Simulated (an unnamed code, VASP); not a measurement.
# YTe: VASP beside the unnamed code, part 2 of 2

One calculation is typed for both programs; each brings its own data sets. How far apart do they land? The cell is taken from a series of runs on this material, whose earlier steps may have relaxed, scaled, displaced or heated it; both programs get it as it stands.

VASP 6.6.1 and the unnamed code.

So far: The structure; the unnamed code: relaxation of cell and atoms, LDA, spin-orbit coupling.

## 3. VASP: relaxation of cell and atoms, LDA, spin-orbit coupling

Level of this step: VASP Kohn-Sham DFT of a periodic cell, LDA, spin-orbit coupling, VASP PAW LDA potentials, recommended; plane waves and PAW (Y_sv, Te) (VASP).

The same cell, functional (in two slightly different forms), mesh and smearing now go to VASP, with its own data sets.

Lines of VASP's logs that name or quote its potential files are left out.

Contents of INCAR:

```
PREC = Accurate ; ENCUT = 600
EDIFF = 1E-6 ; ISMEAR = 0
SIGMA = 0.1 ; LREAL = F
LASPH = T ; NELM = 150
ALGO = Normal ; ISIF = 3
LWAVE = F ; LCHARG = F
LNONCOLLINEAR = T ; MAGMOM = 0 0 0 0 0 0
LORBIT = 11 ; LSORBIT = T
GGA_COMPAT = F ; LORBMOM = T
LMAXMIX = 4 ; GGA = CA
IBRION = 2 ; NSW = 80
EDIFFG = -0.005
```

Contents of POSCAR:

```
YTe
1.0
    0.0000000000      3.0570000000      3.0570000000
    3.0570000000      0.0000000000      3.0570000000
    3.0570000000      3.0570000000      0.0000000000
Y Te
1 1
Direct
    0.0000000000      0.0000000000      0.0000000000
    0.5000000000      0.5000000000      0.5000000000
```

Contents of KPOINTS:

```
regular mesh
0
Gamma
  10 10 10
```

PAW data sets: Y_sv and Te (LDA family, release 64).

Command:

```sh
> mpirun -np 1 vasp_ncl > vasp.out
```

Numbers of over 12 decimals in the logs are rounded to 6 here.

What it wrote:

```text
[banner, memory and clock lines left out]
POSCAR found type information on POSCAR Y Te
 POSCAR found :  2 types and       2 ions
 LDA part: xc-table for (Slater(with rela. corr.)+CA(PZ))
 , standard interpolation
 POSCAR, INCAR and KPOINTS ok, starting setup
 FFT: planning ... GRIDC
 FFT: planning ... GRID_SOFT
 FFT: planning ... GRID
 WAVECAR not read
 entering main loop
N       E                     dE             d eps       ncg     rms          rms(c)
DAV:   1     0.852378375891E+02    0.85238E+02   -0.85292E+03  2256   0.144E+03
DAV:   2    -0.783011146343E+01   -0.93068E+02   -0.89529E+02  2784   0.292E+02
DAV:   3    -0.138679970995E+02   -0.60379E+01   -0.59770E+01  3704   0.530E+01
DAV:   4    -0.142325973117E+02   -0.36460E+00   -0.36367E+00  3336   0.113E+01
DAV:   5    -0.142397644769E+02   -0.71672E-02   -0.71639E-02  3168   0.159E+00    0.237E+01
DAV:   6    -0.137770387338E+02    0.46273E+00   -0.96983E-01  2648   0.573E+00    0.161E+01
DAV:   7    -0.137250827559E+02    0.51956E-01   -0.68750E-01  3424   0.465E+00    0.637E+00
DAV:   8    -0.137190365933E+02    0.60462E-02   -0.29189E-02  2832   0.115E+00    0.178E+00
DAV:   9    -0.137135026604E+02    0.55339E-02   -0.49817E-02  2624   0.140E+00    0.326E-01
DAV:  10    -0.137132331304E+02    0.26953E-03   -0.52700E-03  2912   0.465E-01    0.132E-01
DAV:  11    -0.137132284562E+02    0.46742E-05   -0.14264E-04  3336   0.977E-02    0.938E-02
DAV:  12    -0.137132232163E+02    0.52399E-05   -0.57718E-05  3192   0.466E-02    0.200E-02
DAV:  13    -0.137132232382E+02   -0.21954E-07   -0.32549E-06  2928   0.146E-02
   1 F= -.13713223E+02 E0= -.13710903E+02  d E =-.137132E+02  mag=    -0.0000    -0.0000     0.0000
       N       E                     dE             d eps       ncg     rms          rms(c)
DAV:   1    -0.141056421167E+02   -0.39242E+00   -0.91583E+00  2440   0.244E+01    0.608E+00
DAV:   2    -0.138494752189E+02    0.25617E+00   -0.11985E+00  2792   0.796E+00    0.246E+00
DAV:   3    -0.137083495276E+02    0.14113E+00   -0.44993E-01  3480   0.482E+00    0.166E+00
DAV:   4    -0.137138320221E+02   -0.54825E-02   -0.65306E-02  3552   0.151E+00    0.159E+00
DAV:   5    -0.137181774982E+02   -0.43455E-02   -0.90395E-03  3584   0.483E-01    0.910E-01
DAV:   6    -0.137210423265E+02   -0.28648E-02   -0.41463E-03  3592   0.440E-01    0.201E-01
DAV:   7    -0.137212992214E+02   -0.25689E-03   -0.23290E-04  2752   0.108E-01    0.118E-01
DAV:   8    -0.137215434254E+02   -0.24420E-03   -0.51605E-04  4168   0.107E-01    0.506E-02
DAV:   9    -0.137215535068E+02   -0.10081E-04   -0.34145E-05  2896   0.376E-02    0.167E-02
DAV:  10    -0.137215513170E+02    0.21898E-05   -0.38176E-06  2744   0.189E-02    0.932E-03
DAV:  11    -0.137215517090E+02   -0.39204E-06   -0.97304E-07  2120   0.889E-03
   2 F= -.13721552E+02 E0= -.13719805E+02  d E =-.832847E-02  mag=     0.0000    -0.0000     0.0000
       N       E                     dE             d eps       ncg     rms          rms(c)
DAV:   1    -0.137956089438E+02   -0.74058E-01   -0.15756E+00  2424   0.103E+01    0.247E+00
DAV:   2    -0.137607015298E+02    0.34907E-01   -0.25771E-01  3240   0.324E+00    0.116E+00
DAV:   3    -0.137315632889E+02    0.29138E-01   -0.78792E-02  3640   0.196E+00    0.641E-01
DAV:   4    -0.137320282145E+02   -0.46493E-03   -0.17634E-02  3688   0.765E-01    0.710E-01
DAV:   5    -0.137331205413E+02   -0.10923E-02   -0.18689E-03  3344   0.287E-01    0.297E-01
DAV:   6    -0.137333443939E+02   -0.22385E-03   -0.37686E-04  3112   0.159E-01    0.899E-02
DAV:   7    -0.137333681757E+02   -0.23782E-04   -0.12319E-05  3160   0.298E-02    0.698E-02
DAV:   8    -0.137334392331E+02   -0.71057E-04   -0.32352E-05  3336   0.534E-02    0.140E-02
DAV:   9    -0.137334438821E+02   -0.46490E-05   -0.13638E-05  3688   0.161E-02    0.671E-03
DAV:  10    -0.137334443246E+02   -0.44257E-06   -0.41301E-07  1848   0.544E-03
   3 F= -.13733444E+02 E0= -.13731461E+02  d E =-.202211E-01  mag=    -0.0000     0.0000     0.0000
[... lines that VASP prints between these steps are left out, but for these:]
 reached required accuracy - stopping structural energy minimisation
```

From OUTCAR (step 3):

```text
 ion  position               nearest neighbor table
   1  0.000  0.000  0.000-   2 3.06   2 3.06   2 3.06   2 3.06   2 3.06   2 3.06
   2  0.500  0.500  0.500-   1 3.06   1 3.06   1 3.06   1 3.06   1 3.06   1 3.06

The overall configuration has the point symmetry O_h .

----------------------------------------------------------------------------------------

  volume of cell :      57.1369

  direct lattice vectors                    reciprocal lattice vectors
     0.000000000  3.057000000  3.057000000    -0.163559045  0.163559045  0.163559045
     3.057000000  0.000000000  3.057000000     0.163559045 -0.163559045  0.163559045
     3.057000000  3.057000000  0.000000000     0.163559045  0.163559045 -0.163559045

 Following reciprocal coordinates:
            Coordinates               Weight
  0.000000  0.000000  0.000000      1.000000
  0.100000  0.000000  0.000000      8.000000
  0.200000  0.000000  0.000000      8.000000
  0.300000  0.000000  0.000000      8.000000
  0.400000  0.000000  0.000000      8.000000
  0.500000  0.000000  0.000000      4.000000
  0.100000  0.100000  0.000000      6.000000
  0.200000  0.100000  0.000000     24.000000
  0.300000  0.100000  0.000000     24.000000
  0.400000  0.100000  0.000000     24.000000
  0.500000  0.100000  0.000000     24.000000
 -0.400000  0.100000  0.000000     24.000000
 -0.300000  0.100000  0.000000     24.000000
 -0.200000  0.100000  0.000000     24.000000
 -0.100000  0.100000  0.000000     12.000000
  0.200000  0.200000  0.000000      6.000000
[...]
11       1.3155      1.00000
     12       1.3155      1.00000
     13       2.8019      1.00000
     14       2.8019      1.00000
     15       3.1580      1.00000
     16       3.1580      1.00000
     17       8.1581      0.00000
     18       8.1581      0.00000
     19       8.3004      0.00000
     20       8.3004      0.00000
     21       8.9404      0.00000
     22       8.9404      0.00000
     23       9.3203      0.00000
     24       9.3203      0.00000

 k-point    22 :      -0.2000    0.2000    0.0000
  band No.  band energies     occupation
      1     -36.2851      1.00000
      2     -36.2851      1.00000
      3     -17.4188      1.00000
      4     -17.4188      1.00000
      5     -16.0415      1.00000
      6     -16.0415      1.00000
      7     -15.9775      1.00000
      8     -15.9775      1.00000
      9      -5.4394      1.00000
     10      -5.4394      1.00000
     11       1.7527      1.00000
     12       1.7527      1.00000
     13       3.1030      1.00000
     14       3.1030      1.00000
     15       3.4709      1.00000
     16       3.4709      1.00000
     17       7.6681      0.00000
     18       7.6681      0.00000
     19       8.1624      0.00000
     20       8.1624      0.00000
     21       8.4009      0.00000
     22       8.4009      0.00000
     23       8.8834      0.00000
     24       8.8834      0.00000

 k-point    23 :       0.3000    0.3000    0.0000
  band No.  band energies     occupation
      1     -36.2841      1.00000
      2     -36.2841      1.00000
      3     -17.4225      1.00000
      4     -17.4225      1.00000
      5     -16.0357      1.00000
      6     -16.0357      1.00000
      7     -15.9946      1.00000
      8     -15.9946      1.00000
      9      -5.5221      1.00000
     10      -5.5221      1.00000
     11       1.8314      1.00000
     12       1.8314      1.00000
     13       3.7183      1.00000
     14       3.7183      1.00000
     15       4.2301      1.00000
     16       4.2301      1.00000
     17       5.5749      1.00000
     18       5.5749      1.00000
     19       8.0495      0.00000
     20       8.0495      0.00000
     21       9.1117      0.00000
     22       9.1117      0.00000
     23       9.3331      0.00000
     24       9.3331      0.00000

 k-point    24 :       0.4000    0.3000    0.0000
  band No.  band energies     occupation
      1     -36.2823      1.00000
      2     -36.2823      1.00000
      3     -17.4320      1.00000
      4     -17.4320      1.00000
      5     -16.0520      1.00000
      6     -16.0520      1.00000
      7     -16.0019      1.00000
      8     -16.0019      1.00000
      9      -5.3920      1.00000
     10      -5.3920      1.00000
     11       1.7368      1.00000
     12       1.7368      1.00000
     13       3.3783      1.00000
     14       3.3783      1.00000
     15       3.9064      1.00000
     16       3.9064      1.00000
     17       5.7578      1.00000
     18       5.7578      1.00000
     19       8.4370      0.00000
     20       8.4370      0.00000
     21       9.3347      0.00000
     22       9.3347      0.00000
     23       9.6180      0.00000
     24       9.6180      0.00000

 [... further k-points ...]

------------------------ aborting loop because EDIFF is reached ----------------------------------------

  FORCE on cell =-STRESS in cart. coord.  units (eV):
  Direction    XX          YY          ZZ          XY          YZ          ZX
  --------------------------------------------------------------------------------------
  augment   -12.01261   -12.01261   -12.01261    -0.00000    -0.00000    -0.00000
  -------------------------------------------------------------------------------------
  Total       -0.0025857     -0.0025857     -0.0025857      0.0000000      0.0000000     -0.0000000
  in kB       -0.0755185     -0.0755185     -0.0755185      0.0000000      0.0000000     -0.0000000
  external PRESSURE =      -0.0755185 kB  Pullay stress =       0.0000000 kB

 VOLUME and BASIS-vectors are now :
 -----------------------------------------------------------------------------
  energy-cutoff  :      600.00
  volume of cell :       54.86
      direct lattice vectors                 reciprocal lattice vectors
     0.000000000  3.015795028  3.015795028    -0.165793761  0.165793761  0.165793761
     3.015795028 -0.000000000  3.015795028     0.165793761 -0.165793761  0.165793761
     3.015795028  3.015795028 -0.000000000     0.165793761  0.165793761 -0.165793761

 POSITION                                       TOTAL-FORCE (eV/Angst)
 -----------------------------------------------------------------------------------
      0.00000      0.00000     -0.00000         0.000000      0.000000      0.000000
      3.01580      3.01580      3.01580        -0.000000     -0.000000     -0.000000
 -----------------------------------------------------------------------------------
    total drift:                               -0.000000      0.000000      0.000000

  FREE ENERGIE OF THE ION-ELECTRON SYSTEM (eV)
  ---------------------------------------------------
  free  energy   TOTEN  =       -13.7334443246 eV

  energy  without entropy=      -13.7294781719  energy(sigma->0) =      -13.73146125

 reached required accuracy - stopping structural energy minimisation

 orbital moment (x)

 # of ion     p       d       f       tot
 ------------------------------------------------
  1         0.000  -0.000   0.000  -0.000
  2         0.000  -0.000   0.000  -0.000
 ------------------------------------------------
            0.000  -0.000   0.000  -0.000

 orbital moment (y)

 # of ion     p       d       f       tot
 ------------------------------------------------
  1         0.000   0.000  -0.000   0.000
  2         0.000   0.000   0.000   0.000
 ------------------------------------------------
            0.000   0.000  -0.000   0.000

 orbital moment (z)

 Spin-Orbit-Coupling matrix elements

 Ion:    1  E_soc:     -0.1051592
 l=   1
     0.0000000    -0.0170871    -0.0170871
    -0.0170871     0.0000000    -0.0170871
    -0.0170871    -0.0170871     0.0000000
 l=   2
     0.0000000    -0.0000584     0.0000000    -0.0000584    -0.0003811
    -0.0000584     0.0000000    -0.0002858    -0.0000584    -0.0000953
     0.0000000    -0.0002858     0.0000000    -0.0002858     0.0000000
    -0.0000584    -0.0000584    -0.0002858     0.0000000    -0.0000953
    -0.0003811    -0.0000953     0.0000000    -0.0000953     0.0000000
 l=   3
     0.0000000     0.0000000     0.0000000     0.0000000     0.0000000     0.0000000    -0.0000000
     0.0000000     0.0000000     0.0000000     0.0000000     0.0000000     0.0000000     0.0000000
     0.0000000     0.0000000     0.0000000    -0.0000000     0.0000000    -0.0000000     0.0000000
     0.0000000     0.0000000    -0.0000000     0.0000000    -0.0000000     0.0000000     0.0000000
     0.0000000     0.0000000     0.0000000    -0.0000000     0.0000000    -0.0000000     0.0000000
     0.0000000     0.0000000    -0.0000000     0.0000000    -0.0000000     0.0000000     0.0000000
    -0.0000000     0.0000000     0.0000000     0.0000000     0.0000000     0.0000000     0.0000000

 Ion:    2  E_soc:     -0.1871534
 l=   1
     0.0000000    -0.0310501    -0.0310501
    -0.0310501     0.0000000    -0.0310501
    -0.0310501    -0.0310501     0.0000000
 l=   2
     0.0000000    -0.0000536     0.0000000    -0.0000536    -0.0000886
    -0.0000536     0.0000000    -0.0000664    -0.0000536    -0.0000221
     0.0000000    -0.0000664     0.0000000    -0.0000664     0.0000000
    -0.0000536    -0.0000536    -0.0000664     0.0000000    -0.0000221
    -0.0000886    -0.0000221     0.0000000    -0.0000221     0.0000000
 l=   3
     0.0000000     0.0000000     0.0000000     0.0000000     0.0000000     0.0000000     0.0000000
     0.0000000     0.0000000     0.0000000     0.0000000     0.0000000     0.0000000     0.0000000
     0.0000000     0.0000000     0.0000000     0.0000000     0.0000000     0.0000000     0.0000000
     0.0000000     0.0000000     0.0000000     0.0000000     0.0000000     0.0000000     0.0000000
     0.0000000     0.0000000     0.0000000     0.0000000     0.0000000     0.0000000     0.0000000
     0.0000000     0.0000000     0.0000000     0.0000000     0.0000000     0.0000000     0.0000000
     0.0000000     0.0000000     0.0000000     0.0000000     0.0000000     0.0000000     0.0000000

 total charge
# of ion       s       p       d       f       tot
--------------------------------------------------
    1        2.157   6.298   1.123   0.040   9.618
    2        1.340   2.170   0.052   0.000   3.561
--------------------------------------------------
tot          3.497   8.468   1.174   0.040  13.179

 magnetization (x)
# of ion       s       p       d       f       tot
--------------------------------------------------
    1        0.000   0.000   0.000   0.000   0.000
    2       -0.000  -0.000   0.000   0.000  -0.000
--------------------------------------------------
tot         -0.000  -0.000   0.000   0.000  -0.000

 magnetization (y)
# of ion       s       p       d       f       tot
--------------------------------------------------
    1        0.000  -0.000   0.000  -0.000  -0.000
    2        0.000   0.000   0.000   0.000   0.000
--------------------------------------------------
tot          0.000  -0.000   0.000  -0.000   0.000

 magnetization (z)
# of ion       s       p       d       f       tot
--------------------------------------------------
    1        0.000  -0.000   0.000   0.000   0.000
    2        0.000   0.000  -0.000   0.000   0.000
--------------------------------------------------
tot          0.000   0.000  -0.000   0.000   0.000
```

## 4. Side by side

Known differences besides the potentials themselves: spin-orbit coupling enters by fully relativistic files in the unnamed code and inside the spheres in VASP; the two LDA forms differ slightly; the data sets hold 27 valence electrons in the unnamed code (on its fully relativistic PAW (standard-fr) files) and 17 in VASP; the cutoff is 420 eV in the unnamed code and 600 eV in VASP; VASP's log shows a relativistic correction to its local exchange, the unnamed code's none; the unnamed code adds a Pulay correction to the stress that steers its cell, VASP none. Total energies have different zeros and are not compared.

Both answers:

```
                                         quantity  unnamed  VASP  difference
                                      volume (Å³)   54.75  54.86     -0.20 %
edge a after relaxation, in the typed setting (Å)   4.262  4.265     -0.07 %
```

## 5. Summary of results

- difference in volume (relaxation of cell and atoms, LDA, spin-orbit coupling): -0.20 %

The difference in volume is -0.20 % (relaxation of cell and atoms, LDA, spin-orbit coupling), within the 1.2 % picked in this series as the mark of a large difference, as far as the stopping tolerances let one tell. The data sets hold unlike numbers of valence electrons (27 in the unnamed code and 17 in VASP), so part of the differences may come from the potentials. How closely two codes agree says nothing of how well the functional describes the real material.

[Lines on the potential files, build, host, timing and source positions are cut from VASP's logs without a mark.]

[Logs are printed without paths, hosts, clocks, repeated set-up lines and the standing remarks that a program may print on its own settings, such as how far it seeks lower states.]

[Hosts, paths, dates, database ids (printed as entryN), source tags and the programs' standing remarks are cut or masked in the printed files.]

[VASP runs that did not converge can be left out without a line of their own.]
